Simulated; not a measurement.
A plane-wave DFT run (scalar-relativistic PAW potentials unless the input names others): input and command.

```yaml
crystal:
  lattice:
    - [3.109792643, 0.0, 0.0]
    - [0.0, 3.109792643, 0.0]
    - [0.0, 0.0, 3.109792643]
  atoms:
    - { symbol: Ti, position: [0.0, 0.0, 0.0] }
    - { symbol: Rh, position: [0.5, 0.5, 0.5] }
basis:
  ecutwfc: "120 eV"
kpoints:
  mp_grid: { grid: [14, 14, 14] }
hamiltonian:
  xc: pbe
scf:
  occupations: { method: gaussian, width: 0.1 }
  max_iter: 100
output:
  forces: true
  eigenvalues: true
  stress: true
```

```bash
dft run input.yaml --threads 1 --pin off --max-ram 2560MiB --backend cpu --events-out ev --progress --plain --runs-dir out
```

Abridged log:
```
Pseudopotentials: kind: paw
Pseudopotential: Ti, paw, valence charge 12, recommended cutoff 420 eV (normal)
Pseudopotential: Rh, paw, valence charge 17, recommended cutoff 420 eV (normal)
Functional definition: PBE
Crystal: 2 atoms, lattice volume = 30.074 Å³
Basis set: ecut = 120 eV, 81 PW (Γ), exchange–correlation on 24×24×24 points (8 copies of the dense FFT grid, shifted against one another)
Bands: 19, of which v1, the nominal top of the filled ones, is band 15 counted from 1 (14 counted from 0)
Symmetry: 48 space group operations
Space group: Pm-3m (ITA 221), of the structure as read, at distance tolerance 3.1e-5 Å
k-points: 120 of 2744
Initial density: superposition of atomic densities (neutral atoms: chi_scale 0, normalization atom), corrected by the library's trained network
Initial wavefunctions: pseudopotential atomic-orbital guess
Functional: x = pbe(κ = 0.804, μ = 0.21951497), c = pbe(β = 0.06672455)
SCF iter   1: F=—  HF=-8782.754103 eV  |F-HF|=—  |Δ(HF+E_count)|=         —  Δρ=6.86e-1  dr2=1.23e2  ethr=1.77e-3  ⟨swp⟩=3.8  Hψ=8091  notcnv=0
SCF iter   2: F=—  HF=-8752.303463 eV  |F-HF|=—  |Δ(HF+E_count)|=    3.05e1  Δρ=4.73e-1  dr2=6.92e1  ethr=1.77e-3  ⟨swp⟩=2.9  Hψ=5989  notcnv=0  defer=64
SCF iter   3: F=—  HF=-8728.274116 eV  |F-HF|=—  |Δ(HF+E_count)|=    2.40e1  Δρ=1.50e-1  dr2=9.14e0  ethr=1.77e-3  ⟨swp⟩=3.1  Hψ=6311  notcnv=0  defer=61
SCF iter   4: F=—  HF=-8725.985368 eV  |F-HF|=—  |Δ(HF+E_count)|=    2.29e0  Δρ=3.08e-2  dr2=4.45e-1  ethr=1.77e-3  ⟨swp⟩=2.3  Hψ=5506  notcnv=0  defer=41
SCF iter   5: F=—  HF=-8725.908258 eV  |F-HF|=—  |Δ(HF+E_count)|=   7.71e-2  Δρ=6.17e-3  dr2=9.69e-3  ethr=1.53e-3  ⟨swp⟩=1.9  Hψ=3309  notcnv=0  defer=37
SCF iter   6: F=—  HF=-8725.907829 eV  |F-HF|=—  |Δ(HF+E_count)|=   4.29e-4  Δρ=4.75e-4  dr2=6.10e-5  ethr=3.34e-5  ⟨swp⟩=2.2  Hψ=3018  notcnv=0  defer=36
SCF iter   7: F=—  HF=-8725.899365 eV  |F-HF|=—  |Δ(HF+E_count)|=   8.46e-3  Δρ=2.24e-4  dr2=1.89e-5  ethr=2.10e-7  ⟨swp⟩=2.0  Hψ=3061  notcnv=0  defer=36
SCF iter   8: F=—  HF=-8725.899363 eV  |F-HF|=—  |Δ(HF+E_count)|=   1.96e-6  Δρ=7.19e-5  dr2=1.91e-6  ethr=6.51e-8  ⟨swp⟩=2.0  Hψ=2917  notcnv=0  defer=36
SCF iter   9: F=-8725.899363 eV  HF=-8725.899363 eV  |F-HF|=2.56e-8  |Δ(HF+E_count)|=   1.89e-7  Δρ=1.09e-5  dr2=4.33e-8  ethr=3.45e-10  ⟨swp⟩=4.2  Hψ=8263  notcnv=0
the search or the solves at the SCF's close seem to have found levels that the self-consistency loop had missed (the run counts 1). By its estimate they hold under 1e-12 electrons; where the run keeps them, the occupations were computed again with them
SCF 1 converged in 9 iterations: F = -8725.899363 eV  dr2 = 4.33e-8
SCF converged after 9 iterations
Free energy (F): -8725.899363 eV
Harris-Foulkes:  -8725.899363 eV  (|F-HF|=2.56e-8)
Internal energy: -8725.889673 eV  (E = F + TS)
E sigma→0 (E₀):  -8725.894518 eV
Entropy (-TS):   -0.009690 eV (-4.845 meV/atom)
Fermi energy:    21.291370 eV
--- Forces (eV/Å), atoms counted from 1 ---
  atom   1  Ti     0.00000000     0.00000000     0.00000000
  atom   2  Rh     0.00000000     0.00000000     0.00000000
--- Stress (GPa, compression-positive) ---
       21.371500       0.000000       0.000000
        0.000000      21.371500       0.000000
        0.000000       0.000000      21.371500
  P = ⅓ Tr σ = 21.3715 GPa (213.715 kbar)
```

Task: What is wrong with this input?

Result: The fault is a cutoff far too low (basis.ecutwfc: 420 → "120 eV", the first being the value of the sound run). Setting it back cures it. The log, from which this was withheld above, says: «Warning: basis.ecutwfc = 120 eV is below the records' recommended 420 eV, and the density's cutoff is lower with it unless basis.ecutrho_ratio is high enough to keep the records' density cutoff: compare with a run at a higher cutoff» The run converged all the same, with an energy at zero smearing 89.1 eV/atom above the reference's, pressure 21.37 GPa, largest force 0.000 eV/Å, no gap on the mesh, so convergence alone doesn't show that an input is right. A reference run on usual settings, whose relaxation ended at this geometry, converged, and the end of its own relaxation has pressure -0.03 GPa, largest force 0.000 eV/Å, no gap on the mesh.

The run took 1.5 s on 1 thread of Arm Neoverse V2, on a shared host, peak memory 0.27 GiB.